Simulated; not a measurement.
Rb2S: the gap against volume

Rb2S, Fm-3m, a = 7.832 Å. The structure is a COD entry; whether it is the stable form wasn't checked. The program: PBE, PAW, 420 eV, Γ-centred 6×6×6 mesh on 3 atoms, Gaussian smearing 0.02 eV; no spin polarisation. Symmetry fixes shape and atoms, so the cell is only scaled; x = ln(V/V0) with V0 = 40.040 Å³/atom. The gap is read at the mesh points alone.

| x | gap y (eV) |
| --- | --- |
| -0.1278 | 2.239 |
| -0.0943 | 2.166 |
| -0.0619 | 2.096 |
| -0.0305 | 2.028 |
| 0.0000 | 1.963 |
| 0.0296 | 1.901 |
| 0.0583 | 1.841 |
| 0.0953 | ? |

Task: Fit a straight line to the other rows, give the volume deformation potential of the gap and its pressure coefficient, and predict the missing gap. B0 = 15.7 GPa.

Result: Means x = -0.03237, y = 2.0334; Σ(Δx)² = 0.02693, ΣΔxΔy = -0.05762; the slope is their ratio. y = 1.9642 − 2.1399 x. The slope is the deformation potential a = dE_g/d ln V = -2.14 eV, and dE_g/dP = −a/B0 = 136 meV/GPa. At x = 0.0953 the fit asked for gives 1.760 eV. The run gave 1.764 eV, so the fit is 0.004 eV too low, a small miss on the scale of the series.

Semilocal functionals give gaps under the measured ones; changes of the gap mostly carry over better.

Cost: 8 runs of about 0.39 core-minutes in all, on Intel Xeon Platinum 8488C (Sapphire Rapids) (shared hosts).